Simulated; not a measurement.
The system is GdSe.

```
CELL_PARAMETERS angstrom
0.00000 2.88550 2.88550
2.88550 0.00000 2.88550
2.88550 2.88550 0.00000
ATOMIC_POSITIONS crystal
Gd 0.00000 0.00000 0.00000
Se 0.50000 0.50000 0.50000
```

Base run:

| Property | Result |
| --- | --- |
| Program | unnamed code |
| Functional | PBE |
| Potentials or basis | built-in PAW |
| Cutoff | 420 eV (not typed: the program's choice for these potentials) |
| k mesh | 7 × 7 × 7 |
| Occupations | fermi-dirac, width 0.05 eV |
| Spin | collinear spin, ferromagnetic start |
| Starting moments | [14.0, 0.0] μB |
| Fixed moment | 14 μB |

Its results: pressure 39.9 GPa; site moments Gd +8.43; Se +2.49 μB.

Question: After a change of settings the same cell gave: pressure 6.2 GPa; site moments Gd +1.70; Se -0.01 μB. Which change was it?
A. fixed moment from 14 μB to 3.5 μB; moments at the start from [14.0, 0.0] to [3.5, 0.0]
B. fixed moment from 14 μB to 8.8 μB; moments at the start from [14.0, 0.0] to [8.8, 0.0]
C. fixed moment from 14 μB to 1.8 μB; moments at the start from [14.0, 0.0] to [1.8, 0.0]
D. fixed moment from 14 μB to 5.2 μB; moments at the start from [14.0, 0.0] to [5.2, 0.0]

Answer: C.

Caveats: the total moment is fixed, so each spin has its own Fermi level; a cell with one magnetic atom can't hold antiferromagnetic order, which such compounds often take; the thresholds are loose for stress; the pressure on the cell as given is tens of GPa (some runs).

Run times: 7 timed runs behind this (PBE single point; inputs of 2 atoms) took 2.1 to 4.9 s of wall time each (median 3.1 s), on 2 threads of Arm Neoverse V1. Launch command: `dft run input.yaml --threads 2 --pin off --max-ram 5632MiB --backend cpu --events-out ev --progress --plain --runs-dir out`. The hosts were shared, so the times are rough. The program was a development build.
